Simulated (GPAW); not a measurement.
Write an ASE script for GPAW 26.7.0 that does the following.

```
Task                : relaxation of cell and atoms
Functional          : PBEsol
Dispersion          : D3(BJ)
Potentials or basis : PAW data sets generated in the run's folder for this functional
Cutoff              : 600 eV
Basis               : pw
k mesh              : 10 × 10 × 6
Occupations         : fermi-dirac, width 0.05 eV
Spin                : no spin polarisation
Maxiter             : 150
Optimizer           : BFGS
Fmax                : 0.02 eV/Å
Max steps           : 60
Convergence         : density=1e-05 forces=0.0001
```

Cu:

```
Cu
1.0
     2.53410    0.00000    0.00000
    -1.26705    2.19459    0.00000
     0.00000    0.00000    4.11257
Cu
2
Cartesian
  1.2670 0.7315 3.0844
  0.0000 1.4631 1.0281
```

This isn't the form of Cu at room conditions, which is fcc.

These files were run (other wordings do the same):

run.py

```python
from ase import Atoms
from ase.calculators.mixing import SumCalculator
from ase.filters import FrechetCellFilter
from ase.io import write
from ase.optimize import BFGS
from dftd3.ase import DFTD3
from gpaw import GPAW, PW, setup_paths

setup_paths.insert(0, '.')

atoms = Atoms(['Cu', 'Cu'],
              cell=[[2.5340966698, 0.0, 0.0],
                    [-1.2670483349, 2.1945920917, 0.0],
                    [0.0, 0.0, 4.112571]],
              scaled_positions=[[0.6666666667, 0.3333333333, 0.75],
                                [0.3333333333, 0.6666666667, 0.25]],
              pbc=True)

calc = GPAW(mode=PW(600),
            xc='PBEsol',
            kpts={'size': (10, 10, 6), 'gamma': True},
            occupations={'name': 'fermi-dirac', 'width': 0.05},
            nbands=23,
            convergence={'density': 1e-05, 'forces': 0.0001},
            maxiter=150,
            txt='gpaw.txt')
atoms.calc = SumCalculator([calc, DFTD3(method='pbesol', damping='d3bj')])
opt = BFGS(FrechetCellFilter(atoms), trajectory='relax.traj', logfile='-')
done = opt.run(fmax=0.02, steps=60)
calc.write('gs.gpw')
write('result.traj', atoms)
print('Converged:', done)
print('Cell:', atoms.cell.cellpar().round(4))
print('Volume:', round(atoms.get_volume(), 4))
print(atoms.get_scaled_positions().round(5))
```

Potentials or basis: PAW data sets generated in the run's folder for this functional, pw.

The run is started by

```sh
$ gpaw-setup -f PBEsol Cu
$ OMP_NUM_THREADS=1 python run.py
```

Results of the run:

```
Relaxed volume                         : 10.97 Å³/atom
Relaxed cell                           : a = 2.500 Å, b = 2.500 Å, c = 4.055 Å, α = 90.00°, β = 90.00°, γ = 120.00°
Space group after relaxing (to 0.05 Å) : P6_3/mmc (No. 194)
Energy gained by relaxing              : 9.9 meV/atom
Ionic steps                            : 4
Pressure after relaxing                : 0.0 GPa
Band gap on the k mesh                 : none (metal or under the smearing width)
Dispersion energy per atom             : -0.564 eV
```

Caveat: with this Cu data set, volumes or pressures lay over 1.5 % or 2 GPa off other programs in two to four cells of ten; the real-space grid changes only in steps as the cell moves; pairwise dispersion overbinds metals, which lowers pressure and volume.

It took 66 s on 1 thread of Arm Neoverse V2 (shared host), peak memory 0.21 GiB.
